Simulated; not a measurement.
**An input for LiH3O2**

We look at LiH3O2: the coordinates of a database entry, unrelaxed (space group C2/m), with 12 atoms per cell. Forces or pressure are large there, so the entry is far from the computed equilibrium and may be faulty or of a sample under other conditions. Source: COD entry 2106174; the sample's temperature and pressure aren't taken into account, and it need not be the stable phase.

These are results of DFT, PBE, PAW, plane waves, scalar-relativistic, not measurements.

```yaml
crystal:
  lattice:
    - [3.685, -4.13, 0.0]
    - [3.685, 4.13, 0.0]
    - [-1.10672, 0.0, 2.99187]
  atoms:
    - { symbol: H, position: [0.989, 0.225, 0.004] }
    - { symbol: H, position: [0.775, 0.011, 0.996] }
    - { symbol: H, position: [0.011, 0.775, 0.996] }
    - { symbol: H, position: [0.225, 0.989, 0.004] }
    - { symbol: O, position: [0.7934, 0.2066, 0.0] }
    - { symbol: O, position: [0.2066, 0.7934, 0.0] }
    - { symbol: Li, position: [0.6526, 0.3474, 0.5] }
    - { symbol: Li, position: [0.3474, 0.6526, 0.5] }
    - { symbol: H, position: [0.237, 0.237, 0.631] }
    - { symbol: H, position: [0.763, 0.763, 0.369] }
    - { symbol: O, position: [0.2857, 0.2857, 0.3952] }
    - { symbol: O, position: [0.7143, 0.7143, 0.6048] }
hamiltonian:
  xc: pbe
  pseudopotentials: { kind: paw }
basis:
  ecutwfc: 420
kpoints:
  mp_grid: { grid: [3, 3, 6] }
scf:
  occupations: { method: fermi, width: 0.05 }
  lower_state_search: "off"
output:
  forces: true
  stress: true
```

Gaps of semilocal functionals run low against measured ones.

Command:
```sh
dft run input.yaml --threads 2 --pin off --max-ram 5120MiB --backend cpu --events-out ev --progress --plain --runs-dir out
```

Machine: 2 threads of Intel(R) Xeon(R) Platinum 8559C (Emerald Rapids), on a shared host.

Does the program run this input?

No, it refuses it: YAML parse error: error: line 27 column 26: unknown occupation method `fermi` (expected fermi_dirac | gaussian | methfessel_paxton | cold | fixed | tetrahedron | tetrahedron_uncorrected | explicit) [...]

What has to change?

The fault: unknown smearing fermi. The method is named fermi_dirac. Without it the same cell converges in 7 iterations, with a gap of 3.85 eV on the k-mesh.
